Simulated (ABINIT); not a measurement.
# Au (Fm-3m) in ABINIT: further runs, part 2 of 2

ABINIT 10.8.3 (patched build). Earlier steps stand in the parts before.

**3. Band structure, LDA-VWN**

run.abi reads:

```
ndtset 2

pp_dirpath "./"
pseudos "Au.LDA_PW-JTH.xml"

acell 5.4384893002 5.4384893002 5.4384893002
rprim
     0.0000000000     0.7071067812     0.7071067812
     0.7071067812     0.0000000000     0.7071067812
     0.7071067812     0.7071067812     0.0000000000
ntypat 1
znucl 79
natom 1
typat 1
xred
     0.0000000000     0.0000000000     0.0000000000

ecut 25.0
pawecutdg 47.0

ixc -1007

occopt 3
tsmear 0.05 eV

nstep 100

iomode 3
prtwf 0
prteig 0
prtebands 0
prtden1 1
prtvha1 1
prtvclmb1 1
prtpot1 1

kptopt1 1
ngkpt1 11 11 11
nshiftk1 1
shiftk1 0.0 0.0 0.0
nband1 10
tolvrs1 1.0e-9

iscf2 -2
getden2 1
nband2 14
nbdbuf2 2
tolwfr2 1.0e-12
kptopt2 -9
ndivsm2 8
prteig2 1
prtvol2 -3
kptbounds2
     0.0000000000     0.0000000000     0.0000000000
     0.5000000000     0.0000000000     0.5000000000
     0.5000000000     0.2500000000     0.7500000000
     0.3750000000     0.3750000000     0.7500000000
     0.0000000000     0.0000000000     0.0000000000
     0.5000000000     0.5000000000     0.5000000000
     0.6250000000     0.2500000000     0.6250000000
     0.5000000000     0.2500000000     0.7500000000
     0.5000000000     0.5000000000     0.5000000000
     0.3750000000     0.3750000000     0.7500000000
```

Potentials or basis: JTH PAW LDA v2.0.

The run is started by

```sh
$ abinit run.abi > log 2>&1
```

run.abo:

```text
.Version 10.8.3 of ABINIT
 DATASET    1 : space group Fm -3 m (#225); Bravais cF (face-center cubic)
================================================================================
 Values of the parameters that define the memory need for DATASET  1.
     intxc =       0    ionmov =       0      iscf =      17    lmnmax =      18
     lnmax =       6     mgfft =      27  mpssoang =       3    mqgrid =    3001
     natom =       1  nloc_mem =       2    nspden =       1   nspinor =       1
    nsppol =       1      nsym =      48    n1xccc =       1    ntypat =       1
    occopt =       3   xclevel =       1
       mpw =         690          nfft =       19683          nkpt =          56
 PAW method is used; the additional fine FFT grid is defined by:
   mgfftf=        36    nfftf =     46656
================================================================================
================================================================================

 DATASET    2 : space group Fm -3 m (#225); Bravais cF (face-center cubic)
================================================================================
 Values of the parameters that define the memory need for DATASET  2.
     intxc =       0    ionmov =       0      iscf =      -2    lmnmax =      18
     lnmax =       6     mgfft =      27  mpssoang =       3    mqgrid =    3001
     natom =       1  nloc_mem =       2    nspden =       1   nspinor =       1
    nsppol =       1      nsym =      48    n1xccc =       1    ntypat =       1
    occopt =       3   xclevel =       1
       mpw =         692          nfft =       19683          nkpt =         139
 PAW method is used; the additional fine FFT grid is defined by:
   mgfftf=        36    nfftf =     46656
================================================================================
================================================================================

--------------------------------------------------------------------------------
------------- Echo of variables that govern the present computation ------------
--------------------------------------------------------------------------------
 -outvars: echo values of preprocessed input variables --------
            acell      5.4384893002E+00  5.4384893002E+00  5.4384893002E+00 Bohr
              amu      1.96966540E+02
             ecut      2.50000000E+01 Hartree
           getden1          0
           getden2          1
             iscf1         17
             iscf2         -2
              ixc       -1007
           jdtset        1    2
           kptopt1          1
           kptopt2         -9
         kptrlatt       11    0    0      0   11    0      0    0   11
          kptrlen1     5.98233823E+01
          kptrlen2     3.00000000E+01
            natom           1
            nband1         10
            nband2         14
           nbdbuf1          0
           nbdbuf2          2
           ndtset           2
           ndivsm1          0
           ndivsm2          8
            ngfft          27      27      27
          ngfftdg          36      36      36
             nkpt1         56
             nkpt2        139
            nstep         100
             nsym          48
           ntypat           1
           occopt           3
        pawecutdg      4.70000000E+01 Hartree
        prtebands           0
           prteig1          0
[... 260 lines left out ...]
  6.56E-13  4.71E-13  4.43E-13  9.83E-13  3.94E-13  4.80E-13  8.75E-13  7.32E-13
  5.86E-13  8.39E-13  7.06E-13  9.83E-13  9.83E-13  1.04E-09
 -8.1970E-02  1.1237E-01  1.1318E-01  1.1318E-01  1.6987E-01  1.7052E-01
  8.4599E-01  9.8424E-01  9.8725E-01  9.8725E-01  1.1620E+00  1.3060E+00
[... 809 lines left out ...]
  4.5905E-01  5.8533E-01  7.8224E-01  9.3151E-01  1.2257E+00  1.2806E+00
  1.2884E+00  1.5220E+00
 Non-SCF case, kpt  138 (  0.38393  0.38393  0.73214), residuals and eigenvalues=
  6.82E-13  6.21E-13  6.49E-13  6.51E-13  6.51E-13  6.72E-13  4.67E-13  5.65E-13
  8.15E-13  7.29E-13  5.06E-13  3.91E-13  4.52E-13  1.15E-05
  4.8751E-02  7.4088E-02  1.3822E-01  1.7688E-01  2.0882E-01  4.1685E-01
  4.6591E-01  5.6556E-01  7.6756E-01  9.3764E-01  1.2031E+00  1.2866E+00
  1.3047E+00  1.5250E+00
 Non-SCF case, kpt  139 (  0.37500  0.37500  0.75000), residuals and eigenvalues=
  7.83E-13  8.83E-13  5.52E-13  7.48E-13  6.57E-13  7.00E-13  6.90E-13  8.56E-13
  3.17E-13  9.57E-13  7.11E-13  8.95E-13  6.14E-13  2.79E-05
  4.6356E-02  6.9677E-02  1.4446E-01  1.8111E-01  2.1064E-01  4.2729E-01
  4.5869E-01  5.6172E-01  7.5438E-01  9.4226E-01  1.1807E+00  1.2921E+00
  1.3221E+00  1.5309E+00

--- !ResultsGS
iteration_state: {dtset: 2, }
comment   : Summary of ground state results
lattice_vectors:
- [  0.0000000,   3.8455927,   3.8455927, ]
- [  3.8455927,   0.0000000,   3.8455927, ]
- [  3.8455927,   3.8455927,   0.0000000, ]
lattice_lengths: [   5.43849,    5.43849,    5.43849, ]
lattice_angles: [ 60.000,  60.000,  60.000, ] # degrees, (23, 13, 12)
lattice_volume:   1.1374173E+02
convergence: {deltae:  0.000E+00, res2:  0.000E+00, residm:  9.994E-13, diffor:  0.000E+00, }
etotal    :  -3.43295205E+01
entropy   :   0.00000000E+00
fermie    :   2.87168889E-01
cartesian_stress_tensor: null
pressure_GPa: null
xred      :
- [  0.0000E+00,   0.0000E+00,   0.0000E+00, Au]
cartesian_forces: null
force_length_stats: {min: null, max: null, mean: null, }
...

 Integrated electronic density in atomic spheres:
 ------------------------------------------------
 Atom  Sphere_radius  Integrated_density
    1        2.50870          9.50613446

================================================================================

 ----iterations are completed or convergence reached----

 Mean square residual over all n,k,spin=   65.629E-14; max=  99.942E-14
 reduced coordinates (array xred) for    1 atoms
       0.000000000000      0.000000000000      0.000000000000

 cartesian coordinates (angstrom) at end:
    1      0.00000000000000     0.00000000000000     0.00000000000000
 length scales=  5.438489300200  5.438489300200  5.438489300200 bohr
              =  2.877924597453  2.877924597453  2.877924597453 angstroms
 Eigenvalues (hartree) for nkpt= 139  k points:
 kpt#   1, nband= 14, wtk=  1.00000, kpt=  0.0000  0.0000  0.0000 (reduced coord)
  -0.08279    0.11281    0.11281    0.11281    0.17034    0.17034    0.84502    0.98795
   0.98795    0.98795    1.15588    1.31576    1.31576    1.31576
 kpt#   2, nband= 14, wtk=  1.00000, kpt=  0.0217  0.0000  0.0217 (reduced coord)
  -0.08197    0.11237    0.11318    0.11318    0.16987    0.17052    0.84599    0.98424
   0.98725    0.98725    1.16197    1.30599    1.30599    1.31639
 kpt#   3, nband= 14, wtk=  1.00000, kpt=  0.0435  0.0000  0.0435 (reduced coord)
  -0.07951    0.11108    0.11430    0.11430    0.16847    0.17108    0.84887    0.97459
   0.98502    0.98502    1.17860    1.28651    1.28651    1.31891
 kpt#   4, nband= 14, wtk=  1.00000, kpt=  0.0652  0.0000  0.0652 (reduced coord)
  -0.07544    0.10896    0.11617    0.11617    0.16621    0.17200    0.85358    0.96185
   0.98087    0.98087    1.20208    1.26630    1.26633    1.31760
 kpt#   5, nband= 14, wtk=  1.00000, kpt=  0.0870  0.0000  0.0870 (reduced coord)
  -0.06980    0.10610    0.11876    0.11876    0.16316    0.17327    0.86001    0.94833
   0.97424    0.97424    1.22488    1.24876    1.24877    1.28342
 kpt#   6, nband= 14, wtk=  1.00000, kpt=  0.1087  0.0000  0.1087 (reduced coord)
  -0.06265    0.10257    0.12208    0.12208    0.15944    0.17487    0.86798    0.93540
[... 386 lines left out ...]
   0.05313    0.08631    0.12482    0.15731    0.20836    0.39623    0.42711    0.64652
   0.81446    0.91493    1.25101    1.26664    1.28286    1.50674
 kpt# 136, nband= 14, wtk=  1.00000, kpt=  0.4018  0.4018  0.6964 (reduced coord)
   0.05273    0.08286    0.12704    0.16452    0.20790    0.40158    0.44435    0.61405
   0.79801    0.92388    1.24632    1.27394    1.27629    1.51772
 kpt# 137, nband= 14, wtk=  1.00000, kpt=  0.3929  0.3929  0.7143 (reduced coord)
   0.05103    0.07862    0.13201    0.17120    0.20797    0.40821    0.45905    0.58533
   0.78224    0.93151    1.22572    1.28060    1.28835    1.52202
 kpt# 138, nband= 14, wtk=  1.00000, kpt=  0.3839  0.3839  0.7321 (reduced coord)
   0.04875    0.07409    0.13822    0.17688    0.20882    0.41685    0.46591    0.56556
   0.76756    0.93764    1.20311    1.28663    1.30465    1.52502
 kpt# 139, nband= 14, wtk=  1.00000, kpt=  0.3750  0.3750  0.7500 (reduced coord)
   0.04636    0.06968    0.14446    0.18111    0.21064    0.42729    0.45869    0.56172
   0.75438    0.94226    1.18072    1.29215    1.32206    1.53094

== END DATASET(S) ==============================================================
================================================================================

 -outvars: echo values of variables after computation  --------
            acell      5.4384893002E+00  5.4384893002E+00  5.4384893002E+00 Bohr
           etotal1    -3.4329520530E+01
            fcart1    -0.0000000000E+00 -0.0000000000E+00 -0.0000000000E+00
            rprim      0.0000000000E+00  7.0710678120E-01  7.0710678120E-01
                       7.0710678120E-01  0.0000000000E+00  7.0710678120E-01
                       7.0710678120E-01  7.0710678120E-01  0.0000000000E+00
           strten1     1.0271184753E-04  1.0271184753E-04  1.0271184753E-04
                       0.0000000000E+00  0.0000000000E+00  0.0000000000E+00
 Calculation completed.
```

Results:

- Free energy: -934.1538 eV
- Pressure: -3.0 GPa
- Band gap on the k mesh: none (metal or under the smearing width)
- Valence electrons inside the program's atomic spheres: Au 9.51 (radii [1.3275] Å)

Levels at the corners of the path, in eV from the Fermi level:
```
point  band 1  band 2  band 3  band 4  band 5  band 6  band 7  band 8  band 9  band 10
    Γ  -10.07   -4.74   -4.74   -4.74   -3.18   -3.18   15.18   19.07   19.07    19.07
    X   -7.18   -6.85   -1.99   -1.62   -1.62    0.94    5.75   10.10   10.10    17.33
    W   -6.05   -5.23   -5.23   -3.34   -1.62    4.69    6.31    6.31    9.51    23.31
    K   -6.55   -5.92   -3.88   -2.89   -2.08    3.81    4.67    7.47   12.71    17.83
    Γ  -10.07   -4.74   -4.74   -4.74   -3.18   -3.18   15.18   19.07   19.07    19.07
    L   -7.45   -4.78   -4.78   -1.95   -1.95   -1.06    3.06   14.51   17.46    17.46
    U   -6.55   -5.92   -3.88   -2.89   -2.08    3.81    4.67    7.47   12.71    17.83
    W   -6.05   -5.23   -5.23   -3.34   -1.62    4.69    6.31    6.31    9.51    23.31
    L   -7.45   -4.78   -4.78   -1.95   -1.95   -1.06    3.06   14.51   17.46    17.46
    K   -6.55   -5.92   -3.88   -2.89   -2.08    3.81    4.67    7.47   12.71    17.83
```

Caveat: spin-orbit coupling is left out, which moves the levels of the heavy elements.

**4. Equation of state, HCTH407**

run.abi reads:

```
ndtset 7
getwfk -1
scalecart1 3*0.9795861087
scalecart2 3*0.9864848297
scalecart3 3*0.9932883884
scalecart4 3*1.0000000000
scalecart5 3*1.0066227096
scalecart6 3*1.0131594038
scalecart7 3*1.0196128224

pp_dirpath "./"
pseudos "Au.GGA_PBE-JTH.xml"

acell 3*1.0 Angstrom
rprim
     0.0000000000     2.0350000000     2.0350000000
     2.0350000000     0.0000000000     2.0350000000
     2.0350000000     2.0350000000     0.0000000000
ntypat 1
znucl 79
natom 1
typat 1
xred
     0.0000000000     0.0000000000     0.0000000000

ecut 25.0
pawecutdg 47.0

kptopt 1
ngkpt 11 11 11
nshiftk 1
shiftk 0.0 0.0 0.0

ixc 27

nband 10
occopt 3
tsmear 0.00183747

nstep 100
tolvrs 1.0e-9

iomode 3
prtwf 1
prtden 0
prteig 0
prtebands 0
```

Potentials or basis: JTH PAW PBE v2.0.

The run is started by

```sh
$ abinit run.abi > log 2>&1
```

Results (log left out):

- Equilibrium volume: 18.17 Å³/atom (rough: see the caveat)
- Bulk modulus: 108 GPa (rough)

Energy against volume, from the lowest point:
| volume (Å³/atom) | energy (meV/atom) |
| --- | --- |
| 15.843 | 140.39 |
| 16.181 | 96.86 |
| 16.518 | 62.86 |
| 16.855 | 37.16 |
| 17.192 | 18.72 |
| 17.529 | 6.60 |
| 17.866 | 0.00 |

Caveat: pressures at fixed basis lie under the slope of the energies; the minimum lies near or beyond the end of the volumes run; the PAW data sets were made with another functional, which shifts forces and pressure a little. The run has no spin-orbit coupling, so splittings on Au are missing.

**5. Band structure, OLYP**

run.abi reads:

```
# Datasets: ground state, then fixed potential
ndtset 2

# Pseudopotentials
pp_dirpath "./"
pseudos "Au.GGA_PBE-JTH.xml"

# Structure
acell 2.8779245994 2.8779245994 2.8779245994 Angstrom
rprim
     0.0000000000     0.7071067812     0.7071067812
     0.7071067812     0.0000000000     0.7071067812
     0.7071067812     0.7071067812     0.0000000000
ntypat 1
znucl 79
natom 1
typat 1
xred
     0.0000000000     0.0000000000     0.0000000000

# Plane-wave basis
ecut 25.0
pawecutdg 47.0

# Exchange and correlation
ixc -110131

# Bands and occupations
occopt 3
tsmear 0.05 eV

# SCF cycle
nstep 100

# Output
iomode 3
prtwf 0
prteig 0
prtebands 0
enunit 1
prtden1 1

# Dataset 1
kptopt1 1
ngkpt1 11 11 11
nshiftk1 1
shiftk1 0.0 0.0 0.0
nband1 10
tolvrs1 1.0e-9

# Dataset 2: bands along G-X-W-K-G-L-U-W-L-K
iscf2 -2
getden2 1
nband2 14
nbdbuf2 2
tolwfr2 1.0e-12
kptopt2 -9
ndivsm2 8
prteig2 1
kptbounds2
     0.0000000000     0.0000000000     0.0000000000
     0.5000000000     0.0000000000     0.5000000000
     0.5000000000     0.2500000000     0.7500000000
     0.3750000000     0.3750000000     0.7500000000
     0.0000000000     0.0000000000     0.0000000000
     0.5000000000     0.5000000000     0.5000000000
     0.6250000000     0.2500000000     0.6250000000
     0.5000000000     0.2500000000     0.7500000000
     0.5000000000     0.5000000000     0.5000000000
     0.3750000000     0.3750000000     0.7500000000
```

The run is started by

```sh
$ abinit run.abi > log 2>&1
```

It converged, with:

* Free energy: -932.5658 eV
* Pressure: 9.2 GPa
* Band gap on the k mesh: none (metal or under the smearing width)
* Valence electrons inside the program's atomic spheres: Au 9.55 (radii [1.3275] Å)

Levels at the corners of the path, in eV from the Fermi level:
```csv
point,band 1,band 2,band 3,band 4,band 5,band 6,band 7,band 8,band 9,band 10
Γ,-9.88,-4.89,-4.89,-4.89,-3.39,-3.39,15.20,19.22,19.22,19.22
X,-7.23,-6.94,-2.24,-1.87,-1.87,1.09,5.83,10.30,10.30,17.24
W,-6.13,-5.33,-5.33,-3.51,-1.87,4.86,6.37,6.37,9.43,23.32
K,-6.63,-6.00,-4.00,-3.09,-2.31,3.98,4.69,7.45,12.87,17.73
Γ,-9.88,-4.89,-4.89,-4.89,-3.39,-3.39,15.20,19.22,19.22,19.22
L,-7.44,-4.92,-4.92,-2.19,-2.19,-0.93,3.05,14.54,17.68,17.68
U,-6.63,-6.00,-4.00,-3.09,-2.31,3.98,4.69,7.45,12.87,17.73
W,-6.13,-5.33,-5.33,-3.51,-1.87,4.86,6.37,6.37,9.43,23.32
L,-7.44,-4.92,-4.92,-2.19,-2.19,-0.93,3.05,14.54,17.68,17.68
K,-6.63,-6.00,-4.00,-3.09,-2.31,3.98,4.69,7.45,12.87,17.73
```

Caveat: the PAW data sets were made with another functional, which shifts forces and pressure a little; spin-orbit coupling is left out, which moves the levels of the heavy elements.

**6. Equation of state, LDA**

run.abi reads:

```
# Datasets: one volume each
ndtset 7
getwfk -1
scalecart1 3*0.9795861087
scalecart2 3*0.9864848297
scalecart3 3*0.9932883884
scalecart4 3*1.0000000000
scalecart5 3*1.0066227096
scalecart6 3*1.0131594038
scalecart7 3*1.0196128224

# Pseudopotentials
pp_dirpath "./"
pseudos "Au.LDA_PW-JTH.xml"

# Structure
acell 3*1.0 Angstrom
rprim
     0.0000000000     2.0350000000     2.0350000000
     2.0350000000     0.0000000000     2.0350000000
     2.0350000000     2.0350000000     0.0000000000
ntypat 1
znucl 79
natom 1
typat 1
xred
     0.0000000000     0.0000000000     0.0000000000

# Plane-wave basis
ecut 31.0
pawecutdg 53.0

# k points
kptopt 1
ngkpt 11 11 11
nshiftk 1
shiftk 0.0 0.0 0.0

# Exchange and correlation
ixc 7

# Bands and occupations
nband 10
occopt 3
tsmear 0.05 eV

# SCF cycle
nstep 100
tolvrs 1.0e-9

# Output
iomode 3
prtwf 1
prtden 0
prteig 0
prtebands 0
enunit 2
```

Potentials or basis: JTH PAW LDA v2.0.

The run is started by

```sh
$ abinit run.abi > log 2>&1
```

It converged, with:

| Property | Result |
| --- | --- |
| Equilibrium volume | 16.60 Å³/atom |
| Bulk modulus | 196 GPa |
| Pressure derivative of the bulk modulus | 5.8 |

Energy against volume, from the lowest point:
```csv
volume (Å³/atom),energy (meV/atom)
15.843,22.96
16.181,6.50
16.518,0.00
16.855,2.18
17.192,11.90
17.529,28.14
17.866,50.12
```

Caveat: pressures at fixed basis lie under the slope of the energies.

**7. The runs side by side**

```csv
task,level,potentials or basis,cutoff (eV),fine-grid cutoff,gap on the mesh (eV),pressure (GPa)
equation of state,rPW86PBE,JTH PAW PBE v2.0,680,1278.94 eV,-,-
band structure,LDA-VWN,JTH PAW LDA v2.0,680,1278.94 eV,none,-3.0
equation of state,HCTH407,JTH PAW PBE v2.0,680,1278.94 eV,-,-
band structure,OLYP,JTH PAW PBE v2.0,680,1278.94 eV,none,9.2
equation of state,LDA,JTH PAW LDA v2.0,844,1442.2 eV,-,-
```

Alike in all rows: no spin polarisation; cell as given; k mesh 11 × 11 × 11; smearing fermi-dirac 0.05 eV.

Caveats: pressures at fixed basis lie under the slope of the energies (some runs); the PAW data sets were made with another functional, which shifts forces and pressure a little (some runs); the minimum lies near or beyond the end of the volumes run (some runs); spin-orbit coupling is left out, which moves the levels of the heavy elements (some runs).

Absolute energies hang on the potentials; compare differences alone.

**8. Against experiment**

Step 6. A measured bulk modulus of Au is 167 GPa (quoted in “Exploring toroidal anvil profiles for larger sample volumes above 4 Mbar”, 2024, pmc:11102561); the calculated 196 GPa misses it by +17.5 %. The fit is for a static lattice scaled at fixed shape and fixed fractional positions.
